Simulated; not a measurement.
A relaxation computed with an electronic-structure code, from input to last step.

```yaml
crystal:
  lattice:
    - [3.2679013263, 0.0, 0.0]
    - [0.0, 3.2679013263, 0.0]
    - [0.0, 0.0, 9.066295708]
  atoms:
    - { symbol: Al, position: [0.0, 0.0, 0.0] }
    - { symbol: Al, position: [0.5, 0.5, 0.5] }
    - { symbol: Au, position: [0.5, 0.5, 0.1540887102] }
    - { symbol: Au, position: [0.0, 0.0, 0.3459112898] }
    - { symbol: Au, position: [0.0, 0.0, 0.6540887102] }
    - { symbol: Au, position: [0.5, 0.5, 0.8459112898] }
basis:
  ecutwfc: 420
kpoints:
  mp_grid: { grid: [10, 10, 4] }
hamiltonian:
  xc: pbe
scf:
  occupations: { method: gaussian, width: 0.1 }
output:
  forces: true
  stress: true
  eigenvalues: true
relax:
  adjacent_minimum: "off"
  f_tol: 0.008
  max_steps: 40
  cell: { stress_tol: 0.015, fix: [a, b, gamma] }
```

```bash
dft run input.yaml --threads 1 --pin off --max-ram 1331MiB --backend cpu --events-out ev --progress --plain --runs-dir out
```

Method: DFT PBE, scalar-relativistic, plane waves, PAW.

Of 8 frames 7 are shown, positions in Å and forces in eV/Å; the SCF threshold varies from step to step. Steps run on the plane waves of an earlier cell, with a Pulay correction in the pressure. The basis is chosen afresh for the last frame, the zero of the energies, and at times for earlier ones too; energy and pressure step there, also at an unchanged geometry.

```xyz
6
Lattice="3.2679 0.0000 0.0000 0.0000 3.2679 0.0000 0.0000 0.0000 9.0663" Properties=species:S:1:pos:R:3:forces:R:3 pbc="T T T" step=1 free_energy_over_end_meV_per_atom=4.78 pressure_GPa=6.03
Al    0.0000    0.0000    0.0000    0.0000    0.0000    0.0000
Al    1.6340    1.6340    4.5331    0.0000    0.0000    0.0000
Au    1.6340    1.6340    1.3970    0.0000    0.0000   -0.0375
Au    0.0000    0.0000    3.1361    0.0000    0.0000    0.0375
Au    0.0000    0.0000    5.9302    0.0000    0.0000   -0.0375
Au    1.6340    1.6340    7.6693    0.0000    0.0000    0.0375
6
Lattice="3.2679 0.0000 0.0000 0.0000 3.2679 0.0000 0.0000 0.0000 9.4245" Properties=species:S:1:pos:R:3:forces:R:3 pbc="T T T" step=2 free_energy_over_end_meV_per_atom=2.09 pressure_GPa=0.55
Al    0.0000    0.0000    0.0000    0.0000    0.0000    0.0000
Al    1.6340    1.6340    4.7123    0.0000    0.0000    0.0000
Au    1.6340    1.6340    1.4224    0.0000    0.0000    0.1498
Au    0.0000    0.0000    3.2899    0.0000    0.0000   -0.1498
Au    0.0000    0.0000    6.1347    0.0000    0.0000    0.1498
Au    1.6340    1.6340    8.0021    0.0000    0.0000   -0.1498
6
Lattice="3.2679 0.0000 0.0000 0.0000 3.2679 0.0000 0.0000 0.0000 9.3191" Properties=species:S:1:pos:R:3:forces:R:3 pbc="T T T" step=3 free_energy_over_end_meV_per_atom=0.25 pressure_GPa=1.90
Al    0.0000    0.0000    0.0000    0.0000    0.0000    0.0000
Al    1.6340    1.6340    4.6596    0.0000    0.0000    0.0000
Au    1.6340    1.6340    1.4212    0.0000    0.0000    0.0043
Au    0.0000    0.0000    3.2383    0.0000    0.0000   -0.0043
Au    0.0000    0.0000    6.0808    0.0000    0.0000    0.0043
Au    1.6340    1.6340    7.8979    0.0000    0.0000   -0.0043
6
Lattice="3.2679 0.0000 0.0000 0.0000 3.2679 0.0000 0.0000 0.0000 9.2899" Properties=species:S:1:pos:R:3:forces:R:3 pbc="T T T" step=4 free_energy_over_end_meV_per_atom=0.17 pressure_GPa=2.32
Al    0.0000    0.0000    0.0000    0.0000    0.0000    0.0000
Al    1.6340    1.6340    4.6450    0.0000    0.0000    0.0000
Au    1.6340    1.6340    1.4184    0.0000    0.0000   -0.0053
Au    0.0000    0.0000    3.2265    0.0000    0.0000    0.0053
Au    0.0000    0.0000    6.0634    0.0000    0.0000   -0.0053
Au    1.6340    1.6340    7.8715    0.0000    0.0000    0.0053
6
Lattice="3.2679 0.0000 0.0000 0.0000 3.2679 0.0000 0.0000 0.0000 9.2871" Properties=species:S:1:pos:R:3:forces:R:3 pbc="T T T" step=5 free_energy_over_end_meV_per_atom=0.16 pressure_GPa=2.37
Al    0.0000    0.0000    0.0000    0.0000    0.0000    0.0000
Al    1.6340    1.6340    4.6435    0.0000    0.0000    0.0000
Au    1.6340    1.6340    1.4174    0.0000    0.0000    0.0043
Au    0.0000    0.0000    3.2261    0.0000    0.0000   -0.0043
Au    0.0000    0.0000    6.0610    0.0000    0.0000    0.0043
Au    1.6340    1.6340    7.8697    0.0000    0.0000   -0.0043
6
Lattice="3.2679 0.0000 0.0000 0.0000 3.2679 0.0000 0.0000 0.0000 9.2871" Properties=species:S:1:pos:R:3:forces:R:3 pbc="T T T" step=6 free_energy_over_end_meV_per_atom=0.00 pressure_GPa=2.37
Al    0.0000    0.0000    0.0000    0.0000    0.0000    0.0000
Al    1.6340    1.6340    4.6435    0.0000    0.0000    0.0000
Au    1.6340    1.6340    1.4174    0.0000    0.0000    0.0043
Au    0.0000    0.0000    3.2261    0.0000    0.0000   -0.0043
Au    0.0000    0.0000    6.0610    0.0000    0.0000    0.0043
Au    1.6340    1.6340    7.8697    0.0000    0.0000   -0.0043
6
Lattice="3.2679 0.0000 0.0000 0.0000 3.2679 0.0000 0.0000 0.0000 9.2879" Properties=species:S:1:pos:R:3:forces:R:3 pbc="T T T" step=8 free_energy_over_end_meV_per_atom=0.00 pressure_GPa=2.35
Al    0.0000    0.0000    0.0000    0.0000    0.0000    0.0000
Al    1.6340    1.6340    4.6439    0.0000    0.0000    0.0000
Au    1.6340    1.6340    1.4178    0.0000    0.0000   -0.0001
Au    0.0000    0.0000    3.2261    0.0000    0.0000    0.0001
Au    0.0000    0.0000    6.0618    0.0000    0.0000   -0.0001
Au    1.6340    1.6340    7.8700    0.0000    0.0000    0.0001
```

Spin–orbit coupling is left out, which can shift energies with elements as heavy as these.

Run time: the PBE cell relaxation behind this (6 atoms in its input) took 1.7 min on one thread (processor not recorded). The program was a development build.
